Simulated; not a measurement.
Which functional gave which column?

HgS in space group P3_221 was relaxed by PAW and its harmonic phonons by finite displacements (no LO-TO term; negative means unstable) computed by all-electron LAPW, scalar-relativistic, once under each of LDA, PBEsol, r²SCAN.

```
           quantity                       A                       B                       C
   volume (Å³/atom)                   21.83                   23.26                   25.32
               cell  a = 4.036, c = 9.284 Å  a = 4.139, c = 9.408 Å  a = 4.267, c = 9.638 Å
       highest mode                326 cm⁻¹                329 cm⁻¹                345 cm⁻¹
lowest optical at Γ               32.8 cm⁻¹               31.4 cm⁻¹               36.8 cm⁻¹
```

Task: Which column belongs to which functional?

Result: A is LDA, B is PBEsol, C is r²SCAN. The volumes rise from LDA over PBEsol to r²SCAN here. LDA's overbinding makes it the smallest as a rule; the order of the other two is common but has exceptions.

Settings: (A) k mesh 6×6×2, fixed occupations, basis error target 0.5 meV/atom. (B) k mesh 6×6×2, fixed occupations, basis error target 0.5 meV/atom. (C) k mesh 6×6×2, fixed occupations, basis error target 0.5 meV/atom.

Known limits: no spin-orbit coupling on heavy atoms; zone-boundary modes aren't tested; no dispersion correction, so the spacing and stiffness between layers or molecules are poor (PBEsol, r²SCAN).

Wall-clock times, where recorded: r2SCAN phonon run, 14 min on 2 threads of Intel Xeon Platinum 8488C (Sapphire Rapids); PBEsol phonon run, 14 min on 2 threads of AMD EPYC 7R43 (Zen 3); LDA phonon run, 20 min on 2 threads of Arm Neoverse V1. The times give a sense of scale, and aren't a controlled comparison. The hosts were shared, so the times are rough. The program was a development build.
